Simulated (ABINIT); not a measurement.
# GaFe3 (Fm-3m) in ABINIT: Hubbard U by linear response with PBEsol+U

Aim: the Hubbard U by linear response of GaFe3 with PBEsol+U.

Everything below comes from runs of ABINIT 10.8.3 (patched build). Logs are shortened: lines on timing, memory, paths and dates and some standing lists are left out, and cuts for length are marked. The log counts tension as positive stress, the text compression.

### 1 Starting point

The structure is cubic, space group Fm-3m (No. 225). Conventional cell: a = 5.783 Å, b = 5.783 Å, c = 5.783 Å, α = 90.00°, β = 90.00°, γ = 90.00°. Fe (site symmetry -43m) is surrounded by 4 Fe at 2.50 Å and 4 Ga at 2.50 Å. Fe (site symmetry m-3m) has 8 Fe at 2.50 Å as nearest neighbours. Ga (site symmetry m-3m) is surrounded by 8 Fe at 2.50 Å.

The cell comes from a database or a generator and needn't be the stable form of this composition.

### 2 Hubbard U by linear response, PBEsol+U, collinear spin, ferromagnetic start

Contents of run.abi:

```
ndtset 4

pp_dirpath "./"
pseudos "Fe.GGA_PBE-JTH.xml, Ga.GGA_PBE-JTH.xml"

acell 3*1.0 Angstrom
rprim
     0.0000000000     2.8915940000     2.8915940000
     2.8915940000     0.0000000000     2.8915940000
     2.8915940000     2.8915940000     0.0000000000
ntypat 2
znucl 26 31
natom 4
typat 1 1 1 2
xred
            1/4            1/4            1/4
            3/4            3/4            3/4
            1/2            1/2            1/2
            0.0            0.0            0.0

ecut 22.0
pawecutdg 44.0
pawxcdev 0

kptopt 2
ngkpt 4 4 4
nshiftk 1
shiftk 0.0 0.0 0.0

ixc -116133

nband 39
occopt 3
tsmear 0.1 eV

nsppol 2
spinat
     0.0000000000     0.0000000000     3.0000000000
     0.0000000000     0.0000000000     3.0000000000
     0.0000000000     0.0000000000     3.0000000000
     0.0000000000     0.0000000000     0.0000000000
nsym 1

usepawu 1
lpawu 2 -1
upawu 0.0 0.0 eV
jpawu 0.0 0.0 eV
dmatpuopt 3

nstep 120
tolvrs 1.0e-9

prteig 0
prtebands 0
prtden 0
prtwf 0

irdwfk 1
macro_uj 1
pawujat 1
pawujv1 -0.15 eV
pawujv2 -0.05 eV
pawujv3 0.05 eV
pawujv4 0.15 eV
```

Contents of gs.abi:

```
pp_dirpath "./"
pseudos "Fe.GGA_PBE-JTH.xml, Ga.GGA_PBE-JTH.xml"

acell 3*1.0 Angstrom
rprim
     0.0000000000     2.8915940000     2.8915940000
     2.8915940000     0.0000000000     2.8915940000
     2.8915940000     2.8915940000     0.0000000000
ntypat 2
znucl 26 31
natom 4
typat 1 1 1 2
xred
            1/4            1/4            1/4
            3/4            3/4            3/4
            1/2            1/2            1/2
            0.0            0.0            0.0

ecut 22.0
pawecutdg 44.0
pawxcdev 0

kptopt 2
ngkpt 4 4 4
nshiftk 1
shiftk 0.0 0.0 0.0

ixc -116133

nband 39
occopt 3
tsmear 0.1 eV

nsppol 2
spinat
     0.0000000000     0.0000000000     3.0000000000
     0.0000000000     0.0000000000     3.0000000000
     0.0000000000     0.0000000000     3.0000000000
     0.0000000000     0.0000000000     0.0000000000
nsym 1

usepawu 1
lpawu 2 -1
upawu 0.0 0.0 eV
jpawu 0.0 0.0 eV
dmatpuopt 3

nstep 120
tolvrs 1.0e-9

prteig 0
prtebands 0
prtden 0
```

Potentials or basis: JTH PAW PBE v2.0.

On the command line:

```
$ abinit gs.abi > log 2>&1
$ ln -s gso_WFK runi_DS1_WFK
$ ln -s gso_WFK runi_DS2_WFK
$ ln -s gso_WFK runi_DS3_WFK
$ ln -s gso_WFK runi_DS4_WFK
$ abinit run.abi > log 2>&1
$ lruj runo_DS1_LRUJ.nc runo_DS2_LRUJ.nc runo_DS3_LRUJ.nc runo_DS4_LRUJ.nc > lruj.log 2>&1
```

run.abo:

```text
.Version 10.8.3 of ABINIT
 DATASET    1 : space group P1 (#  1); Bravais aP (primitive triclinic)
================================================================================
 Values of the parameters that define the memory need for DATASET  1.
     intxc =       0    ionmov =       0      iscf =      17    lmnmax =      18
     lnmax =       6     mgfft =      36  mpssoang =       3    mqgrid =    3001
     natom =       4  nloc_mem =       2    nspden =       2   nspinor =       1
    nsppol =       2      nsym =       1    n1xccc =       1    ntypat =       2
    occopt =       3   xclevel =       2
       mpw =        1612          nfft =       46656          nkpt =          36
 PAW method is used; the additional fine FFT grid is defined by:
   mgfftf=        48    nfftf =    110592
================================================================================
================================================================================
[... 29 lines left out ...]
 DATASET    4 : space group P1 (#  1); Bravais aP (primitive triclinic)
================================================================================
 Values of the parameters that define the memory need for DATASET  4.
     intxc =       0    ionmov =       0      iscf =      17    lmnmax =      18
     lnmax =       6     mgfft =      36  mpssoang =       3    mqgrid =    3001
     natom =       4  nloc_mem =       2    nspden =       2   nspinor =       1
    nsppol =       2      nsym =       1    n1xccc =       1    ntypat =       2
    occopt =       3   xclevel =       2
       mpw =        1612          nfft =       46656          nkpt =          36
 PAW method is used; the additional fine FFT grid is defined by:
   mgfftf=        48    nfftf =    110592
================================================================================
================================================================================

--------------------------------------------------------------------------------
------------- Echo of variables that govern the present computation ------------
--------------------------------------------------------------------------------
 -outvars: echo values of preprocessed input variables --------
            acell      1.8897261259E+00  1.8897261259E+00  1.8897261259E+00 Bohr
              amu      5.58470000E+01  6.97230000E+01
         atvshift1      -0.00551   -0.00551   -0.00551   -0.00551   -0.00551
                        -0.00551   -0.00551   -0.00551   -0.00551   -0.00551
                         0.00000    0.00000    0.00000    0.00000    0.00000
                         0.00000    0.00000    0.00000    0.00000    0.00000
                         0.00000    0.00000    0.00000    0.00000    0.00000
                         0.00000    0.00000    0.00000    0.00000    0.00000
                         0.00000    0.00000    0.00000    0.00000    0.00000
                         0.00000    0.00000    0.00000    0.00000    0.00000
         atvshift2      -0.00184   -0.00184   -0.00184   -0.00184   -0.00184
                        -0.00184   -0.00184   -0.00184   -0.00184   -0.00184
                         0.00000    0.00000    0.00000    0.00000    0.00000
                         0.00000    0.00000    0.00000    0.00000    0.00000
                         0.00000    0.00000    0.00000    0.00000    0.00000
                         0.00000    0.00000    0.00000    0.00000    0.00000
                         0.00000    0.00000    0.00000    0.00000    0.00000
                         0.00000    0.00000    0.00000    0.00000    0.00000
         atvshift3       0.00184    0.00184    0.00184    0.00184    0.00184
                         0.00184    0.00184    0.00184    0.00184    0.00184
                         0.00000    0.00000    0.00000    0.00000    0.00000
                         0.00000    0.00000    0.00000    0.00000    0.00000
                         0.00000    0.00000    0.00000    0.00000    0.00000
                         0.00000    0.00000    0.00000    0.00000    0.00000
                         0.00000    0.00000    0.00000    0.00000    0.00000
                         0.00000    0.00000    0.00000    0.00000    0.00000
         atvshift4       0.00551    0.00551    0.00551    0.00551    0.00551
                         0.00551    0.00551    0.00551    0.00551    0.00551
                         0.00000    0.00000    0.00000    0.00000    0.00000
                         0.00000    0.00000    0.00000    0.00000    0.00000
                         0.00000    0.00000    0.00000    0.00000    0.00000
                         0.00000    0.00000    0.00000    0.00000    0.00000
                         0.00000    0.00000    0.00000    0.00000    0.00000
                         0.00000    0.00000    0.00000    0.00000    0.00000
           diemix      4.50000000E-01
        dmatpuopt           3
             ecut      2.20000000E+01 Hartree
           irdwfk           1
              ixc     -116133
           jdtset        1    2    3    4
           kptopt           2
         kptrlatt        4    0    0      0    4    0      0    0    4
          kptrlen      3.09108659E+01
            lpawu           2      -1
         macro_uj        1
            natom           4
            nband          39
        natvshift        5
           ndtset           4
            ngfft          36      36      36
          ngfftdg          48      48      48
             nkpt          36
           nspden           2
           nsppol           2
            nstep         120
             nsym           1
           ntypat           2
           occopt           3
        pawecutdg      4.40000000E+01 Hartree
           pawujv1    -5.5123983263E-03 Hartree
           pawujv2    -1.8374661088E-03 Hartree
           pawujv3     1.8374661088E-03 Hartree
           pawujv4     5.5123983263E-03 Hartree
         pawxcdev           0
           prtden           0
        prtebands           0
           prteig           0
            prtwf           0
            rprim      0.0000000000E+00  2.8915940000E+00  2.8915940000E+00
                       2.8915940000E+00  0.0000000000E+00  2.8915940000E+00
                       2.8915940000E+00  2.8915940000E+00  0.0000000000E+00
          spgroup           1
           spinat      0.0000000000E+00  0.0000000000E+00  3.0000000000E+00
                       0.0000000000E+00  0.0000000000E+00  3.0000000000E+00
                       0.0000000000E+00  0.0000000000E+00  3.0000000000E+00
                       0.0000000000E+00  0.0000000000E+00  0.0000000000E+00
           tolvrs      1.00000000E-09
           tsmear      3.67493222E-03 Hartree
            typat      1  1  1  2
          usepawu           1
           useylm           1
           xangst      1.4457970000E+00  1.4457970000E+00  1.4457970000E+00
                       4.3373910000E+00  4.3373910000E+00  4.3373910000E+00
                       2.8915940000E+00  2.8915940000E+00  2.8915940000E+00
                       0.0000000000E+00  0.0000000000E+00  0.0000000000E+00
            xcart      2.7321603637E+00  2.7321603637E+00  2.7321603637E+00
                       8.1964810910E+00  8.1964810910E+00  8.1964810910E+00
                       5.4643207273E+00  5.4643207273E+00  5.4643207273E+00
                       0.0000000000E+00  0.0000000000E+00  0.0000000000E+00
             xred      2.5000000000E-01  2.5000000000E-01  2.5000000000E-01
                       7.5000000000E-01  7.5000000000E-01  7.5000000000E-01
                       5.0000000000E-01  5.0000000000E-01  5.0000000000E-01
                       0.0000000000E+00  0.0000000000E+00  0.0000000000E+00
            znucl       26.00000   31.00000

================================================================================

 chkinp: Checking input parameters for consistency, jdtset=   1.

 chkinp: Checking input parameters for consistency, jdtset=   2.
[... 36 lines left out ...]
 getcut: wavevector=  0.0000  0.0000  0.0000  ngfft=  48  48  48
         ecut(hartree)=     44.000   => boxcut(ratio)=   2.08017

--- Pseudopotential description ------------------------------------------------
- pspini: atom type   1  psp file is ./Fe.GGA_PBE-JTH.xml
 Pseudopotential format is: paw10
 basis_size (lnmax)=  6 (lmn_size= 18), orbitals=   0   0   1   1   2   2
 Spheres core radius: rc_sph= 2.11531574
 Shapefunction is SIN type: shapef(r)=[sin(pi*r/rshp)/(pi*r/rshp)]**2
 Radius for shape functions =  1.80687083
 Compensation charge density is not taken into account in XC energy/potential

- pspini: atom type   2  psp file is ./Ga.GGA_PBE-JTH.xml
 Pseudopotential format is: paw10
 basis_size (lnmax)=  6 (lmn_size= 18), orbitals=   0   0   1   1   2   2
 Spheres core radius: rc_sph= 2.10359248
 Shapefunction is BESSEL type: shapef(r,l)=aa(1,l)*jl(q(1,l)*r)+aa(2,l)*jl(q(2,l)*r)
 Radius for shape functions =  1.80829011
 Compensation charge density is not taken into account in XC energy/potential

   7.12834282E+03                                ecore*ucvol(ha*bohr**3)
--------------------------------------------------------------------------------

-inwffil : will read wavefunctions from disk file runi_DS1_WFK

 ******************************************
 DFT+U Method used: FLL
 ******************************************
[... 1336 lines left out ...]
-Cartesian components of stress tensor (GPa)         [Pressure= -9.6597E+00 GPa]
- sigma(1 1)=  9.65969379E+00  sigma(3 2)=  7.65768052E-07
- sigma(2 2)=  9.65969440E+00  sigma(3 1)=  3.27928579E-07
- sigma(3 3)=  9.65969131E+00  sigma(2 1)=  5.06210598E-08

== END DATASET(S) ==============================================================
================================================================================

 -outvars: echo values of variables after computation  --------
            acell      1.8897261259E+00  1.8897261259E+00  1.8897261259E+00 Bohr
           etotal1    -4.5218794795E+02
           etotal2    -4.5216642515E+02
           etotal3    -4.5214494734E+02
           etotal4    -4.5212351449E+02
            fcart1     7.1366873453E-08  1.9978570926E-09 -2.1257112953E-09
                       7.3184867212E-08  5.2628457082E-10 -2.5477599755E-09
                      -1.5461267972E-07 -8.1462729812E-10  1.8970657700E-09
                       1.0060939050E-08 -1.7095143653E-09  2.7764055008E-09
            fcart2     7.3002929212E-08  1.3378488389E-08 -3.4709777743E-09
                       7.3393525125E-08 -8.7221809130E-09 -1.9129294725E-08
                      -1.5833386568E-07 -8.7807068551E-09  1.2960210381E-08
                       1.1937411347E-08  4.1243993792E-09  9.6400621190E-09
            fcart3     4.0320795098E-08  1.3219128967E-08 -2.7094191780E-08
                       4.8826357408E-08 -5.9523271126E-09 -2.2074859557E-08
                      -1.5606364935E-07 -1.9647354293E-08  8.2703104197E-09
                       6.6916496844E-08  1.2380552438E-08  4.0898740918E-08
            fcart4     7.7933609843E-08  3.5921949921E-09  9.7190583856E-10
                       7.5632313440E-08 -5.2954071638E-09 -2.8834711983E-09
                      -1.5726568182E-07 -3.0605432118E-09  2.7859557199E-09
                       3.6997585332E-09  4.7637553835E-09 -8.7439036026E-10
            rprim      0.0000000000E+00  2.8915940000E+00  2.8915940000E+00
                       2.8915940000E+00  0.0000000000E+00  2.8915940000E+00
                       2.8915940000E+00  2.8915940000E+00  0.0000000000E+00
           strten1     3.3963238871E-04  3.3963244868E-04  3.3963240431E-04
                      -1.3121341603E-11 -2.3278405401E-13 -2.8602739960E-12
           strten2     3.3583597897E-04  3.3583615782E-04  3.3583592549E-04
                      -2.0421219342E-11  6.6641975542E-11  2.1754652437E-11
           strten3     3.3208026023E-04  3.3208027750E-04  3.3208013198E-04
                      -1.9528690516E-11  3.0133768738E-11  8.8251775897E-13
           strten4     3.2832631837E-04  3.2832633912E-04  3.2832623435E-04
                       2.6027927050E-11  1.1146065861E-11  1.7205748499E-12
           xangst      1.4457970000E+00  1.4457970000E+00  1.4457970000E+00
                       4.3373910000E+00  4.3373910000E+00  4.3373910000E+00
                       2.8915940000E+00  2.8915940000E+00  2.8915940000E+00
                       0.0000000000E+00  0.0000000000E+00  0.0000000000E+00
             xred      2.5000000000E-01  2.5000000000E-01  2.5000000000E-01
                       7.5000000000E-01  7.5000000000E-01  7.5000000000E-01
                       5.0000000000E-01  5.0000000000E-01  5.0000000000E-01
                       0.0000000000E+00  0.0000000000E+00  0.0000000000E+00
 Calculation completed.
```

It took 38 min on 1 thread of Intel Xeon Platinum 8259CL at 2.50GHz (Skylake/Cascade Lake), shared host; peak memory 0.24 GiB.

What came out:

```yaml
Free_energy: -12303.7829 eV
Band_gap_on_the_k_mesh: none (metal or under the smearing width)
Net_moment: 6.63 μB per cell
Site_moments: Fe +2.17, +2.47; Ga -0.06 μB
Hubbard_U_from_linear_response: 7.06 eV
```

Eigenvalues of the final occupation matrices:
```tsv
site	spin	trace	eigenvalues
atom 1	1	4.01	0.80 0.80 0.80 0.81 0.81
atom 1	2	1.83	0.33 0.33 0.39 0.39 0.39
atom 2	1	4.01	0.80 0.80 0.80 0.81 0.81
atom 2	2	1.83	0.33 0.33 0.39 0.39 0.39
atom 3	1	4.14	0.80 0.80 0.80 0.87 0.87
atom 3	2	1.65	0.14 0.14 0.46 0.46 0.46
```

Caveat: the k mesh is coarse (spacing up to 0.47 Å⁻¹), so the values aren't converged; the shifted atom has its images in every cell, so this scalar value isn't converged in cell size and belongs to these projectors alone; the cutoff is too short for stress, so the log's stress isn't used; the PAW data sets were made with another functional, which shifts forces and pressure a little; the U is typed as a test and isn't derived for this compound. The state reached can hang on the start; a lower one may exist.
